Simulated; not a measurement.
# Strain and the gap of CaBr2 (Pnnm)

A 6-atom cell of CaBr2 started from a crystallographic database, relaxed with r2SCAN. Space group Pnnm (No. 58), orthorhombic; conventional cell a = 6.595 Å, b = 6.930 Å, c = 4.339 Å, 33.05 Å³ an atom. Ca is surrounded by 6 Br at 2.90–2.91 Å; Br is surrounded by 3 Ca at 2.90–2.91 Å.

The axes x, y and z are those of this cell:
```yaml
crystal:
  lattice:
    - [6.59491, 0.00000, 0.00000]
    - [0.00000, 6.92967, 0.00000]
    - [0.00000, 0.00000, 4.33913]
  atoms:
    - { symbol: Ca, position: [0.00000, 0.00000, 0.00000] }
    - { symbol: Ca, position: [0.50000, 0.50000, 0.50000] }
    - { symbol: Br, position: [0.26424, 0.33717, 0.00000] }
    - { symbol: Br, position: [0.73576, 0.66283, 0.00000] }
    - { symbol: Br, position: [0.76424, 0.16283, 0.50000] }
    - { symbol: Br, position: [0.23576, 0.83717, 0.50000] }
```

Unstrained: PBE gives an indirect gap of 4.617 eV, from Γ–X (0.52 of the way from Γ) to Γ; the least direct gap is 4.620 eV at Γ. Least and direct gap differ so little that the kind isn't settled. The r2SCAN gap is indirect, 5.174 eV (Γ–X (0.50 of the way from Γ) to Γ), below the direct gap of 5.185 eV at Γ. Least and direct gap differ so little that the kind isn't settled. With HSE06 the gap is 5.937 eV and direct, at Γ. Meshes: PBE 4×4×6, r2SCAN 4×4×6, HSE06 2×2×4. Strains are changes of length per length. After each strain the atoms were relaxed again with r2SCAN within the symmetry that the strain leaves, so tilts or polar shifts that break it weren't tested; points keep the names that they have in the unstrained zone. Spin-unpolarised throughout; all numbers are computed.

Changes of the least gap in eV (an overlap counts as a negative gap):
```csv
strain,volume change (%),space group,PBE,r2SCAN,HSE06,"energy rise, r2SCAN (meV/atom)"
isotropic +5.99 % on every length,+19.1,Pnnm,-0.542,–,-0.708,–
uniaxial -5.83 % along y,-5.8,Pnnm,-0.118,–,-0.091,–
isotropic -4.84 % on every length,-13.8,Pnnm,-0.251,–,-0.241,–
```

Isotropic +5.99 % on every length. PBE: the gap goes from 4.617 to 4.075 eV (-0.542 eV); least and direct gap lie within 0.04 eV, so its kind isn't settled. HSE06: the gap goes from 5.937 to 5.229 eV (-0.708 eV). Stress change with PBE, compression positive: xx -2.65, yy -3.17, zz -3.55 GPa. For HSE06, dE_g/d ln V = -4.1 eV over this step.

Uniaxial -5.83 % along y, other directions held. PBE: the gap goes from 4.617 to 4.499 eV (-0.118 eV); least and direct gap lie within 0.04 eV, so its kind isn't settled. HSE06: the gap goes from 5.937 to 5.846 eV (-0.091 eV). Stress change with PBE, compression positive: xx +1.47, yy +2.17, zz +1.23 GPa.

Isotropic -4.84 % on every length. PBE: the gap goes from 4.617 to 4.366 eV (-0.251 eV); least and direct gap lie within 0.04 eV, so its kind isn't settled. HSE06: the gap goes from 5.937 to 5.696 eV (-0.241 eV). Stress change with PBE, compression positive: xx +5.06, yy +5.22, zz +4.86 GPa. For HSE06, dE_g/d ln V = 1.6 eV over this step.

The runs are scalar-relativistic, without spin-orbit coupling.

The meshes of the hybrids are coarse, so their gaps aren't converged to the digits shown.

Wall times with 6 atoms in the input: PBE single point (4 runs), 4 to 5.3 s each; r2SCAN single point, 9.2 s; HSE06 single point (4 runs), 43 to 65 s each. They ran on 4 threads of Arm Neoverse V1. Launch command: `dft run input.yaml --threads 4 --pin off --max-ram 4608MiB --backend cpu --events-out ev --progress --plain --runs-dir out`. The times give a sense of scale, and aren't a controlled comparison. The hosts were shared, so the times are rough. The program was a development build.
